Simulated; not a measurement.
**HfCo: the effect of starting spin order**

HfCo:

```xyz
2
Lattice="3.1640 0.0000 0.0000 0.0000 3.1640 0.0000 0.0000 0.0000 3.1640" Properties=species:S:1:pos:R:3 pbc="T T T"
Hf    1.5820    1.5820    1.5820
Co    0.0000    0.0000    0.0000
```

Alike in all runs:

```yaml
Program: an electronic-structure code
Task: single point
Functional: PBE
Potentials_or_basis: built-in PAW
Cutoff: "420 eV (not typed: the program's choice for these potentials)"
k_mesh: 8 × 8 × 8
Occupations: fermi-dirac, width 0.05 eV
```

```tsv
starting spin order	spin	starting moments	energy over the lowest run (meV/atom)	pressure (GPa)	final net moment (μB)	final largest site moment (μB)
spin off	no spin polarisation	-	?	?	?	?
fm	collinear spin, ferromagnetic start	[0.0, 2.0] μB	0.0	0.9	0.93	1.08
random	collinear spin, random start	[0.0, 0.71] μB	0.0	0.9	0.93	1.08
```

What does the run with starting spin order spin off give?

Energy over the lowest run 23.0 meV/atom; pressure -1.8 GPa; final net moment 0.00 μB; final largest site moment 0.00 μB.

Time and hardware: 3 timed runs behind this (PBE single point; inputs of 2 atoms) took 0.46 to 1.4 s of wall time each, on 2 threads of AMD EPYC 9R45 (Zen 5). The hosts were shared, so the times are rough. The program was a development build.
